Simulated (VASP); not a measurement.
# MgH2O2 (P-3) in VASP: electric field gradients with PBE

Aim: the electric field gradients of MgH2O2 with PBE.

All numbers are computed with VASP 6.6.1; they aren't measurements. Logs are shortened: lines on timing, memory, paths and dates and some standing lists are left out, and cuts for length are marked.

## 1. The crystal as given

The structure is trigonal, space group P-3 (No. 147). The conventional cell has a = 5.350 Å, b = 5.350 Å, c = 4.401 Å, α = 90.00°, β = 90.00°, γ = 120.00°. Mg (site symmetry -3) is surrounded by 6 O at 2.07 Å. Around Mg (site symmetry 3) lie 6 O at 2.02 to 2.12 Å. H (site symmetry 1) is surrounded by 1 O at 0.98 Å. O (site symmetry 1) has 1 H at 0.98 Å as nearest neighbours.

Measurements of this composition are mostly on another form, of space group No. 164.

## 2. Electric field gradients, PBE

The input, INCAR:

```
SYSTEM = MgH2O2
PREC = Accurate ; ENCUT = 520
EDIFF = 1E-8 ; ISMEAR = -1
SIGMA = 0.02 ; LREAL = Auto
LASPH = .True. ; NELM = 60
ALGO = Normal ; ISIF = 2
LWAVE = .False. ; LCHARG = .False.
GGA = PE ; LEFG = .True.
NBANDS = 37
```

The input, KPOINTS:

```
Automatic mesh
0
Gamma
  5 5 6
  0 0 0
```

The input, POSCAR:

```
MgH2O2
1.0
    5.3498000000      0.0000000000      0.0000000000
   -2.6749000000      4.6330627052      0.0000000000
    0.0000000000      0.0000000000      4.4014000000
Mg H O
3 6 6
Direct
    0.0000000000      0.0000000000      0.0000000000
    0.3333333333      0.6666666667      0.0157000000
    0.6666666667      0.3333333333      0.9843000000
    0.3000000000      0.3628000000      0.4525000000
    0.6372000000      0.9372000000      0.4525000000
    0.0628000000      0.7000000000      0.4525000000
    0.7000000000      0.6372000000      0.5475000000
    0.3628000000      0.0628000000      0.5475000000
    0.9372000000      0.3000000000      0.5475000000
    0.3317000000      0.3362000000      0.2396000000
    0.6638000000      0.9955000000      0.2396000000
    0.0045000000      0.6683000000      0.2396000000
    0.6683000000      0.6638000000      0.7604000000
    0.3362000000      0.0045000000      0.7604000000
    0.9955000000      0.3317000000      0.7604000000
```

Potentials or basis: VASP PAW PBE potentials, release 64 (Mg, H, O).

Started as:

```console
$ cat potpaw_PBE.64/Mg/POTCAR potpaw_PBE.64/H/POTCAR potpaw_PBE.64/O/POTCAR > POTCAR
$ mpirun -np 1 vasp_std > vasp.out
```

OUTCAR:

```text
SYSTEM = MgH2O2
   PREC = Accurate
   ENCUT = 520
   EDIFF = 1E-8
   ISMEAR = -1
   LREAL = Auto
   LASPH = .True.
   NELM = 60
   ISIF = 2
   GGA = PE

 ion  position               nearest neighbor table
   1  0.000  0.000  0.000-  11 2.07  14 2.07  12 2.07  15 2.07  10 2.07  13 2.07   2 3.09   3 3.09
                             3 3.09   2 3.09   3 3.09   2 3.09
   2  0.333  0.667  0.016-  12 2.02  11 2.02  10 2.02  14 2.12  15 2.12  13 2.12   1 3.09   1 3.09
                             1 3.09   3 3.09   3 3.09   3 3.09
   3  0.667  0.333  0.984-  15 2.02  14 2.02  13 2.02  11 2.12  12 2.12  10 2.12   1 3.09   1 3.09
                             1 3.09   2 3.09   2 3.09   2 3.09
   4  0.300  0.363  0.453-  10 0.98
   5  0.637  0.937  0.453-  11 0.98
   6  0.063  0.700  0.453-  12 0.98
   7  0.700  0.637  0.547-  13 0.98
   8  0.363  0.063  0.547-  14 0.98
   9  0.937  0.300  0.547-  15 0.98
  10  0.332  0.336  0.240-   4 0.98   2 2.02   1 2.07   3 2.12
  11  0.664  0.995  0.240-   5 0.98   2 2.02   1 2.07   3 2.12
  12  0.005  0.668  0.240-   6 0.98   2 2.02   1 2.07   3 2.12
  13  0.668  0.664  0.760-   7 0.98   3 2.02   1 2.07   2 2.12
  14  0.336  0.005  0.760-   8 0.98   3 2.02   1 2.07   2 2.12
  15  0.995  0.332  0.760-   9 0.98   3 2.02   1 2.07   2 2.12

  LATTYP: Found a hexagonal cell.
 ALAT       =     5.3498000000
 C/A-ratio  =     0.8227223448

  Lattice vectors:

 A1 = (   5.3498000000,   0.0000000000,   0.0000000000)
 A2 = (  -2.6749000000,   4.6330627052,   0.0000000000)
 A3 = (   0.0000000000,   0.0000000000,   4.4014000000)

Analysis of symmetry for initial positions (statically):
=====================================================================
 Subroutine PRICEL returns:
 Original cell was already a primitive cell.

 Routine SETGRP: Setting up the symmetry group for a
 hexagonal supercell.

 Subroutine GETGRP returns: Found  6 space group operations
 (whereof  6 operations were pure point group operations)
 out of a pool of 24 trial point group operations.

The static configuration has the point symmetry S_6 .

Analysis of symmetry for dynamics (positions and initial velocities):
=====================================================================
 Subroutine PRICEL returns:
 Original cell was already a primitive cell.

 Routine SETGRP: Setting up the symmetry group for a
 hexagonal supercell.

 Subroutine GETGRP returns: Found  6 space group operations
 (whereof  6 operations were pure point group operations)
 out of a pool of 24 trial point group operations.

The dynamic configuration has the point symmetry S_6 .

 Subroutine INISYM returns: Found  6 space group operations
 (whereof  6 operations are pure point group operations),
 and found     1 'primitive' translations

----------------------------------------------------------------------------------------

                                     Primitive cell

  volume of cell :     109.0929

  direct lattice vectors                    reciprocal lattice vectors
     5.349800000  0.000000000  0.000000000     0.186922876  0.107919973  0.000000000
    -2.674900000  4.633062705  0.000000000     0.000000000  0.215839945  0.000000000
     0.000000000  0.000000000  4.401400000     0.000000000  0.000000000  0.227200436

  length of vectors
     5.349800000  5.349800000  4.401400000     0.215839945  0.215839945  0.227200436

  position of ions in fractional coordinates (direct lattice)
     0.000000000  0.000000000  0.000000000
     0.333333333  0.666666667  0.015700000
     0.666666667  0.333333333  0.984300000
     0.300000000  0.362800000  0.452500000
     0.637200000  0.937200000  0.452500000
     0.062800000  0.700000000  0.452500000
     0.700000000  0.637200000  0.547500000
     0.362800000  0.062800000  0.547500000
     0.937200000  0.300000000  0.547500000
     0.331700000  0.336200000  0.239600000
     0.663800000  0.995500000  0.239600000
[... 135 lines left out ...]
  ext. energy  EPLUGINS =         0.00000000
  ---------------------------------------------------
  free energy    TOTEN  =       -80.14841229 eV

  energy without entropy =      -80.14841229  energy(sigma->0) =      -80.14841229

 E-fermi :   1.5350     XC(G=0): -10.2451

 val. band max:        1.0690873105   @ k =   0.0000   0.0000   0.0000
 cond. band min:       6.1111024471   @ k =   0.0000   0.0000   0.0000
 fundamental gap:      5.0420151366
 Fermi energy:         1.5349549723

 k-point     1 :       0.0000    0.0000    0.0000
  band No.  band energies     occupation
      1     -17.5805      2.00000
      2     -16.2518      2.00000
      3     -16.2518      2.00000
      4     -16.2195      2.00000
      5     -16.2195      2.00000
      6     -15.8162      2.00000
[... 925 lines left out ...]
     35      14.4813      0.00000
     36      14.4886      0.00000

 [... further k-points ...]

 [bands above 36 left out]

------------------------ aborting loop because EDIFF is reached ----------------------------------------

  FORCE on cell =-STRESS in cart. coord.  units (eV):
  Direction    XX          YY          ZZ          XY          YZ          ZX
  --------------------------------------------------------------------------------------
  -------------------------------------------------------------------------------------
  Total        5.4814626      5.4814626      5.3176025     -0.0000000      0.0000000      0.0000000
  in kB       80.5027049     80.5027049     78.0961979     -0.0000007      0.0000000      0.0000000
  external PRESSURE =      79.7005359 kB  Pullay stress =       0.0000000 kB

 VOLUME and BASIS-vectors are now :
 -----------------------------------------------------------------------------
  energy-cutoff  :      520.00
  volume of cell :      109.09
      direct lattice vectors                 reciprocal lattice vectors
     5.349800000  0.000000000  0.000000000     0.186922876  0.107919973  0.000000000
    -2.674900000  4.633062705  0.000000000     0.000000000  0.215839945  0.000000000
     0.000000000  0.000000000  4.401400000     0.000000000  0.000000000  0.227200436

 POSITION                                       TOTAL-FORCE (eV/Angst)
 -----------------------------------------------------------------------------------
      0.00000      0.00000      0.00000        -0.000000     -0.000000      0.000000
     -0.00000      3.08871      0.06910        -0.000000     -0.000000     -1.110252
      2.67490      1.54435      4.33230        -0.000000     -0.000000      1.110252
      0.63449      1.68088      1.99163         0.059034     -0.056073      0.009030
      0.90198      4.34211      1.99163         0.019044      0.079161      0.009030
     -1.53646      3.24314      1.99163        -0.078077     -0.023088      0.009030
      2.04041      2.95219      2.40977        -0.059034      0.056073     -0.009030
      1.77292      0.29096      2.40977        -0.019044     -0.079161     -0.009030
      4.21136      1.38992      2.40977         0.078077      0.023088     -0.009030
      0.87523      1.55764      1.05458         0.096241     -0.136654     -0.041313
      0.88833      4.61221      1.05458         0.070225      0.151675     -0.041313
     -1.76356      3.09628      1.05458        -0.166467     -0.015020     -0.041313
      1.79967      3.07543      3.34682        -0.096241      0.136654      0.041313
      1.78657      0.02085      3.34682        -0.070225     -0.151675      0.041313
      4.43846      1.53679      3.34682         0.166467      0.015020      0.041313
 -----------------------------------------------------------------------------------
    total drift:                                0.000000     -0.000000      0.000000

  FREE ENERGIE OF THE ION-ELECTRON SYSTEM (eV)
  ---------------------------------------------------
  free  energy   TOTEN  =       -80.1484122902 eV

  energy  without entropy=      -80.1484122902  energy(sigma->0) =      -80.14841229

 Electric field gradients (V/A^2)
---------------------------------------------------------------------
 ion       V_xx      V_yy      V_zz      V_xy      V_xz      V_yz
---------------------------------------------------------------------
   1      -2.122    -2.122     4.243    -0.000     0.000     0.000
   2      -3.054    -3.054     6.108     0.000    -0.000     0.000
   3      -3.054    -3.054     6.108     0.000    -0.000     0.000
   4     -16.102   -18.649    34.751    -2.083   -13.386     6.864
   5     -19.818   -14.933    34.751    -0.060     0.749   -15.025
   6     -16.209   -18.542    34.751     2.147    12.638     8.161
   7     -16.102   -18.649    34.751    -2.083   -13.386     6.864
   8     -19.818   -14.933    34.751    -0.060     0.749   -15.025
   9     -16.209   -18.542    34.751     2.147    12.638     8.161
  10     -48.315   -55.006   103.320    -8.654   -40.783    20.929
  11     -60.824   -42.496   103.321     1.427     2.266   -45.784
  12     -45.838   -57.481   103.320     7.221    38.517    24.854
  13     -48.315   -55.006   103.320    -8.654   -40.783    20.929
  14     -60.824   -42.496   103.321     1.427     2.266   -45.784
  15     -45.838   -57.481   103.320     7.221    38.517    24.854
---------------------------------------------------------------------

 Electric field gradients after diagonalization (V/A^2)
 (convention: |V_zz| > |V_xx| > |V_yy|)
----------------------------------------------------------------------
 ion       V_xx      V_yy      V_zz     asymmetry (V_yy - V_xx)/ V_zz
----------------------------------------------------------------------
   1      -2.122    -2.122     4.243       0.000
   2      -3.054    -3.054     6.108       0.000
   3      -3.054    -3.054     6.108       0.000
   4     -19.853   -19.098    38.951       0.019
   5     -19.855   -19.096    38.951       0.020
   6     -19.854   -19.096    38.951       0.019
   7     -19.853   -19.098    38.951       0.019
   8     -19.855   -19.096    38.951       0.020
   9     -19.854   -19.096    38.951       0.019
  10     -61.529   -54.993   116.522       0.056
  11     -61.525   -54.996   116.522       0.056
  12     -61.527   -54.994   116.521       0.056
  13     -61.529   -54.993   116.522       0.056
  14     -61.525   -54.996   116.522       0.056
  15     -61.527   -54.994   116.521       0.056
----------------------------------------------------------------------

           NMR quadrupolar parameters

 Cq : quadrupolar parameter    Cq=e*Q*V_zz/h
 eta: asymmetry parameters     (V_yy - V_xx)/ V_zz
 Q  : nuclear electric quadrupole moment in mb (millibarn)
----------------------------------------------------------------------
 ion       Cq(MHz)       eta       Q (mb)
----------------------------------------------------------------------
   1       0.010       0.000       1.000
   2       0.015       0.000       1.000
   3       0.015       0.000       1.000
   4       0.094       0.019       1.000
   5       0.094       0.020       1.000
   6       0.094       0.019       1.000
   7       0.094       0.019       1.000
   8       0.094       0.020       1.000
   9       0.094       0.019       1.000
  10       0.282       0.056       1.000
  11       0.282       0.056       1.000
  12       0.282       0.056       1.000
  13       0.282       0.056       1.000
  14       0.282       0.056       1.000
  15       0.282       0.056       1.000
----------------------------------------------------------------------
```

Wall time 2.1 min (1 thread of Intel Xeon 6975P-C (Granite Rapids), shared host); peak memory 0.26 GiB.

What came out:

```
Free energy            : -80.1484 eV
Pressure               : 8.0 GPa
Largest force          : 1.110 eV/Å
Band gap on the k mesh : 5.04 eV, direct
```

Forces on the atoms (eV/Å):
```
Mg   0.000  0.000  0.000
Mg   0.000  0.000 -1.110
Mg   0.000  0.000  1.110
H    0.059 -0.056  0.009
H    0.019  0.079  0.009
H   -0.078 -0.023  0.009
H   -0.059  0.056 -0.009
H   -0.019 -0.079 -0.009
H    0.078  0.023 -0.009
O    0.096 -0.137 -0.041
O    0.070  0.152 -0.041
O   -0.166 -0.015 -0.041
O   -0.096  0.137  0.041
O   -0.070 -0.152  0.041
O    0.166  0.015  0.041
```

Electric field gradients, principal values (V/Å²):
```tsv
atom	Vxx	Vyy	Vzz
1 Mg	-2.122	-2.122	4.243
2 Mg	-3.054	-3.054	6.108
3 Mg	-3.054	-3.054	6.108
4 H	-19.098	-19.853	38.951
5 H	-19.096	-19.855	38.951
6 H	-19.096	-19.854	38.951
7 H	-19.098	-19.853	38.951
8 H	-19.096	-19.855	38.951
9 H	-19.096	-19.854	38.951
10 O	-54.993	-61.529	116.522
11 O	-54.996	-61.525	116.522
12 O	-54.994	-61.527	116.521
13 O	-54.993	-61.529	116.522
14 O	-54.996	-61.525	116.522
15 O	-54.994	-61.527	116.521
```

Caveat: an odd mesh through Γ misses points on the zone boundary, where band edges often lie; forces of over 1 eV/Å show positions far from the minimum, so gaps and moduli don't describe the material at rest.
